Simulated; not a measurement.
# LiHg: equation of state, part 2 of 2

How stiff is LiHg, and at what volume does the pressure vanish? The cell is scaled evenly, atoms carried along, and solved with LAPW, PAW and all-electron datasets made for the crystal.

DFT r²SCAN; a Materials Project cell. «Crystal datasets» are all-electron PAW datasets made for this crystal. Earlier steps stand in the parts before.

### Step 7. Volume × 1.03, LAPW

input.yaml reads:

```yaml
crystal:
  lattice:
    - [3.3340204804, 0.0, 0.0]
    - [0.0, 3.3340204804, 0.0]
    - [0.0, 0.0, 3.3340204804]
  atoms:
    - { symbol: Li, position: [0.5, 0.5, 0.5] }
    - { symbol: Hg, position: [0.0, 0.0, 0.0] }
kpoints:
  mp_grid: { grid: [10, 10, 10] }
scf:
  occupations: { method: fermi_dirac, width: 0.05 }
hamiltonian:
  xc: r2scan
  pseudopotentials: { kind: all_electron, lapw: { basis_error: 0.00025 } }
output:
  forces: true
  stress: true
  eigenvalues: true
```

Launch:

```
$ dft run input.yaml --threads 1 --pin off --max-ram 2048MiB --backend cpu --events-out ev --progress --plain --runs-dir out
```

Output (excerpt; [...] marks lines left out):

```text
LAPW: plane waves up to 7.324 Å⁻¹, error target 2.5e-4 eV per atom; small_component_spin mean_spin; Li in spheres of 1.220 Å, 3 of its electrons in bands, Dirac shells []; Hg in spheres of 1.667 Å, 34 of its electrons in bands, Dirac shells []
[...]
Pseudopotentials: kind: all_electron
Pseudopotential: Li, LAPW, valence charge 3, Koelling and Harmon's equation, gaussian nucleus
Pseudopotential: Hg, LAPW, valence charge 34, Koelling and Harmon's equation, gaussian nucleus
Functional definition: r2SCAN
[...]
Crystal: 2 atoms, lattice volume = 37.060 Å³
Basis set: ecut = 204.35848073891003 eV, 251 PW (Γ), exchange–correlation at level 3
Bands: 23, of which v1, the nominal top of the filled ones, is band 19 counted from 1 (18 counted from 0)
Symmetry: 48 space group operations
Space group: Pm-3m (ITA 221), of the structure as read, at distance tolerance 3.3e-5 Å
k-points: 56 of 1000
[...]
the basis was enlarged: its passes take 2.0 MiB over the memory plan, 1 of 1 planned eigensolver slots
[...]
SCF iter   8: F=-534098.593617 eV  HF=-534098.593617 eV  |F-HF|=1.16e-8  |Δ(HF+E_count)|=   3.25e-7  Δρ=4.27e-6  dr2=8.50e-9  dr2_τ=2.71e-8  ethr=3.42e-10  ⟨swp⟩=3.0  Hψ=4060  notcnv=0
[...]
SCF converged after 8 iterations
Free energy (F): -534098.593617 eV
[...]
E sigma→0 (E₀):  -534098.592249 eV
Entropy (-TS):   -0.002735 eV (-1.367 meV/atom)
Fermi energy:    12.568448 eV
[...]
--- Forces (eV/Å), atoms counted from 1 ---
  atom   1  Li    -0.00000000     0.00000000     0.00000000
  atom   2  Hg    -0.00000000    -0.00000000    -0.00000000
[...]
--- Stress (GPa, compression-positive) ---
       -1.283141      -0.000000       0.000000
       -0.000000      -1.283141       0.000000
        0.000000       0.000000      -1.283141
  P = ⅓ Tr σ = -1.2831 GPa (-12.831 kbar)
--- Band table (eV; the first three rows and the last of 56) ---
[... band rows left out ...]
[...]
```

Wall time 8.1 s (1 thread of Intel Xeon 6975P-C (Granite Rapids), shared host); peak memory 0.43 GiB.

Read from it: pressure -1.28 GPa; no gap.

### Step 8. Volume × 1.03, PAW

input.yaml, as its differences from that of step 7:

```diff
@@ -14,3 +14,3 @@
   xc: r2scan
-  pseudopotentials: { kind: all_electron, lapw: { basis_error: 0.00025 } }
+  pseudopotentials: { kind: paw }
 output:
@@ -19 +19,6 @@
   eigenvalues: true
+  efg: { contact_densities: true }
+  write_density: true
+  write_potential: true
+  elf: true
+  volumetric_format: npy
```

Launch:

```
$ dft run input.yaml --threads 1 --pin off --max-ram 2048MiB --backend cpu --events-out ev --progress --plain --runs-dir out
```

Output (excerpt; [...] marks lines left out):

```text
Hg: output.efg is read without spin–orbit coupling, which moves field gradients at and beside such atoms by some per cent and up to a factor of two; PAW files take it under magnetization.noncollinear and magnetization.spin_orbit
[...]
[... 4 set-up lines as earlier in the session ...]
[...]
Crystal: 2 atoms, lattice volume = 37.060 Å³
Basis set: ecut = 500 eV, 925 PW (Γ), exchange–correlation on 100×100×100 points (64 copies of the dense FFT grid, shifted against one another)
Bands: 16, of which v1, the nominal top of the filled ones, is band 12 counted from 1 (11 counted from 0)
[... 2 set-up lines as earlier in the session ...]
[...]
  atom   1  Li     0.00000000    -0.00000000     0.00000000
  atom   2  Hg    -0.00000000     0.00000000    -0.00000000
[...]
--- Stress (GPa, compression-positive) ---
       -1.286947      -0.000000       0.000000
        0.000000      -1.286947      -0.000000
        0.000000       0.000000      -1.286947
  P = ⅓ Tr σ = -1.2869 GPa (-12.869 kbar)
--- PAW observables at the nuclei: V_zz in 10²¹ V/m², potentials from the cell's mean, atoms counted from 1 ---
  atom   1  Li V_zz =    -0.000000   η = 0.0000   by run symmetry: forbidden
            electrostatic potential = -173.299069 V   contact ρ = 94.097874 e/Å³
  atom   2  Hg V_zz =    -0.000000   η = 0.0000   by run symmetry: forbidden
            electrostatic potential = -16789.985786 V   contact ρ = 14123482.917441 e/Å³
--- Band table (eV; the first three rows and the last of 56) ---
  k-point 0: bands = ["-107.1506", "-54.9449", "-54.9449", "-54.9449", "-37.4841", "2.1585", "2.3551", "2.3551", "3.4858", "3.4858", "3.4858", "16.0008", "16.0008", "16.0008", "21.1182", "21.1182"]
[...]
```

It took 4.4 s on 1 thread of Intel Xeon 6975P-C (Granite Rapids), shared host; peak memory 0.49 GiB.

In short: pressure -1.29 GPa; no gap.

### Step 9. Volume × 1.06, LAPW

input.yaml reads:

```yaml
crystal:
  lattice:
    - [3.3660803363, 0.0, 0.0]
    - [0.0, 3.3660803363, 0.0]
    - [0.0, 0.0, 3.3660803363]
  atoms:
    - { symbol: Li, position: [0.5, 0.5, 0.5] }
    - { symbol: Hg, position: [0.0, 0.0, 0.0] }
kpoints:
  mp_grid: { grid: [10, 10, 10] }
scf:
  occupations: { method: fermi_dirac, width: 0.05 }
hamiltonian:
  xc: r2scan
  pseudopotentials: { kind: all_electron, lapw: { basis_error: 0.00025 } }
output:
  forces: true
  stress: true
  eigenvalues: true
```

Launch:

```
$ dft run input.yaml --threads 1 --pin off --max-ram 2048MiB --backend cpu --events-out ev --progress --plain --runs-dir out
```

Output (excerpt; [...] marks lines left out):

```text
LAPW: plane waves up to 7.242 Å⁻¹, error target 2.5e-4 eV per atom; small_component_spin mean_spin; Li in spheres of 1.232 Å, 3 of its electrons in bands, Dirac shells []; Hg in spheres of 1.683 Å, 34 of its electrons in bands, Dirac shells []
[...]
[... 4 set-up lines as earlier in the session ...]
[...]
Crystal: 2 atoms, lattice volume = 38.139 Å³
Basis set: ecut = 199.80163265065588 eV, 251 PW (Γ), exchange–correlation at level 3
Bands: 23, of which v1, the nominal top of the filled ones, is band 19 counted from 1 (18 counted from 0)
[... 1 set-up line as earlier in the session ...]
Space group: Pm-3m (ITA 221), of the structure as read, at distance tolerance 3.4e-5 Å
k-points: 56 of 1000
[...]
the basis was enlarged: its passes take 2.0 MiB over the memory plan, 1 of 1 planned eigensolver slots
[...]
SCF iter   8: F=-534098.582190 eV  HF=-534098.582190 eV  |F-HF|=1.43e-8  |Δ(HF+E_count)|=   2.46e-7  Δρ=4.07e-6  dr2=8.80e-9  dr2_τ=1.44e-8  ethr=2.62e-10  ⟨swp⟩=3.0  Hψ=4059  notcnv=0
[...]
SCF converged after 8 iterations
Free energy (F): -534098.582190 eV
[...]
E sigma→0 (E₀):  -534098.580825 eV
Entropy (-TS):   -0.002731 eV (-1.365 meV/atom)
Fermi energy:    12.126543 eV
[...]
--- Forces (eV/Å), atoms counted from 1 ---
  atom   1  Li    -0.00000000     0.00000000    -0.00000000
  atom   2  Hg    -0.00000000    -0.00000000     0.00000000
[...]
--- Stress (GPa, compression-positive) ---
       -2.091821       0.000000       0.000000
        0.000000      -2.091821      -0.000000
        0.000000      -0.000000      -2.091821
  P = ⅓ Tr σ = -2.0918 GPa (-20.918 kbar)
--- Band table (eV; the first three rows and the last of 56) ---
[... band rows left out ...]
[...]
```

Wall time 7.9 s (1 thread of Intel Xeon 6975P-C (Granite Rapids), shared host); peak memory 0.45 GiB.

This run gives: pressure -2.09 GPa; no gap.

### Step 10. Volume × 1.06, PAW

input.yaml, as its differences from that of step 9:

```diff
@@ -14,3 +14,3 @@
   xc: r2scan
-  pseudopotentials: { kind: all_electron, lapw: { basis_error: 0.00025 } }
+  pseudopotentials: { kind: paw }
 output:
@@ -19 +19,2 @@
   eigenvalues: true
+  efg: { contact_densities: true }
```

Launch:

```
$ dft run input.yaml --threads 1 --pin off --max-ram 2048MiB --backend cpu --events-out ev --progress --plain --runs-dir out
```

Output (excerpt; [...] marks lines left out):

```text
Hg: output.efg is read without spin–orbit coupling, which moves field gradients at and beside such atoms by some per cent and up to a factor of two; PAW files take it under magnetization.noncollinear and magnetization.spin_orbit
[...]
[... 4 set-up lines as earlier in the session ...]
[...]
Crystal: 2 atoms, lattice volume = 38.139 Å³
Basis set: ecut = 500 eV, 949 PW (Γ), exchange–correlation on 100×100×100 points (64 copies of the dense FFT grid, shifted against one another)
Bands: 16, of which v1, the nominal top of the filled ones, is band 12 counted from 1 (11 counted from 0)
[... 2 set-up lines as earlier in the session ...]
[...]
  atom   1  Li     0.00000000     0.00000000    -0.00000000
  atom   2  Hg    -0.00000000    -0.00000000     0.00000000
[...]
--- Stress (GPa, compression-positive) ---
       -2.093766      -0.000000       0.000000
       -0.000000      -2.093766       0.000000
        0.000000       0.000000      -2.093766
  P = ⅓ Tr σ = -2.0938 GPa (-20.938 kbar)
--- PAW observables at the nuclei: V_zz in 10²¹ V/m², potentials from the cell's mean, atoms counted from 1 ---
  atom   1  Li V_zz =    -0.000000   η = 0.0000   by run symmetry: forbidden
            electrostatic potential = -172.784678 V   contact ρ = 94.081584 e/Å³
  atom   2  Hg V_zz =    -0.000000   η = 0.0000   by run symmetry: forbidden
            electrostatic potential = -16789.580313 V   contact ρ = 14123486.694070 e/Å³
--- Band table (eV; the first three rows and the last of 56) ---
  k-point 0: bands = ["-107.4947", "-55.2903", "-55.2903", "-55.2903", "-37.9269", "1.9232", "2.0582", "2.0582", "3.1195", "3.1195", "3.1195", "15.5310", "15.5310", "15.5310", "20.5433", "20.5433"]
[...]
```

Wall time 3.7 s (1 thread of Intel Xeon 6975P-C (Granite Rapids), shared host); peak memory 0.49 GiB.

This run gives: pressure -2.09 GPa; no gap.

### Step 11. Volume × 1.06, crystal datasets

input.yaml, as its differences from that of step 10:

```diff
@@ -14,3 +14,3 @@
   xc: r2scan
-  pseudopotentials: { kind: paw }
+  pseudopotentials: { kind: all_electron, datasets: crystal }
 output:
```

Launch:

```
$ dft run input.yaml --threads 1 --pin off --max-ram 2048MiB --backend cpu --events-out ev --progress --plain --runs-dir out
```

Output (excerpt; [...] marks lines left out):

```text
[...]
Hg: output.efg is read without spin–orbit coupling, which moves field gradients at and beside such atoms by some per cent and up to a factor of two; PAW files take it under magnetization.noncollinear and magnetization.spin_orbit
[...]
[... 4 set-up lines as earlier in the session ...]
[...]
Crystal: 2 atoms, lattice volume = 38.139 Å³
Basis set: ecut = 260 eV, 365 PW (Γ), exchange–correlation on 72×72×72 points (27 copies of the dense FFT grid, shifted against one another)
Bands: 15, of which v1, the nominal top of the filled ones, is band 11 counted from 1 (10 counted from 0)
[...]
--- Forces (eV/Å), atoms counted from 1 ---
  atom   1  Li     0.00000000    -0.00000000    -0.00000000
  atom   2  Hg    -0.00000000     0.00000000     0.00000000
[...]
--- Stress (GPa, compression-positive) ---
       -2.090093      -0.000000       0.000000
       -0.000000      -2.090093       0.000000
        0.000000       0.000000      -2.090093
  P = ⅓ Tr σ = -2.0901 GPa (-20.901 kbar)
--- PAW observables at the nuclei: V_zz in 10²¹ V/m², potentials from the cell's mean, atoms counted from 1 ---
  atom   1  Li V_zz =    -0.000000   η = 0.0000   by run symmetry: forbidden
            electrostatic potential = -172.606438 V   contact ρ = 94.084842 e/Å³
  atom   2  Hg V_zz =    -0.000000   η = 0.0000   by run symmetry: forbidden
            electrostatic potential = -16789.508424 V   contact ρ = 14091067.276752 e/Å³
--- Band table (eV; the first three rows and the last of 56) ---
  k-point 0: bands = ["-105.5970", "-53.3980", "-53.3980", "-53.3980", "3.8024", "3.9366", "3.9366", "4.9985", "4.9985", "4.9985", "17.4103", "17.4103", "17.4103"]
[...]
```

It took 7.4 s on 1 thread of Intel Xeon 6975P-C (Granite Rapids), shared host; peak memory 0.55 GiB.

In short: pressure -2.09 GPa; no gap.

### Step 12. Fits

The rows at scale 1 come from earlier runs of the unscaled cell with the same settings.

| method | volume (Å³/atom) | F above the lowest (meV/atom) | pressure (GPa) |
| --- | --- | --- | --- |
| LAPW | 16.920 | 5.2 | 2.14 |
| LAPW | 17.451 | 0.5 | 0.74 |
| LAPW | 17.990 | 0.0 | -0.38 |
| LAPW | 18.530 | 2.8 | -1.28 |
| LAPW | 19.070 | 8.5 | -2.09 |
| PAW | 16.920 | 5.2 | 2.14 |
| PAW | 17.451 | 0.5 | 0.73 |
| PAW | 17.990 | 0.0 | -0.39 |
| PAW | 18.530 | 2.8 | -1.29 |
| PAW | 19.070 | 8.6 | -2.09 |
| crystal datasets | 16.920 | – | 2.15 |
| crystal datasets | 17.990 | – | -0.38 |
| crystal datasets | 19.070 | – | -2.09 |

### Step 13. Outcome

What follows sums up all 2 parts.

| quantity | value |
| --- | --- |
| equilibrium volume (LAPW) | 17.798 Å³/atom |
| bulk modulus (LAPW) | 37 GPa |
| its pressure derivative (LAPW) | 5.6 |
| equilibrium volume (PAW) | 17.796 Å³/atom |
| bulk modulus (PAW) | 37 GPa |
| its pressure derivative (PAW) | 5.7 |

In words: A third-order Birch-Murnaghan fit to the LAPW pressures puts zero pressure at 17.80 Å³/atom, -1.1 % from the given cell, with a bulk modulus of 37 GPa. PAW's volume lies -0.02 % and its modulus less than 0.1 % from LAPW's. No thermal or zero-point expansion is included. Spin-orbit coupling is left out, though the cell holds Hg; in elements this heavy it can shift bands and gaps by tenths of an eV.
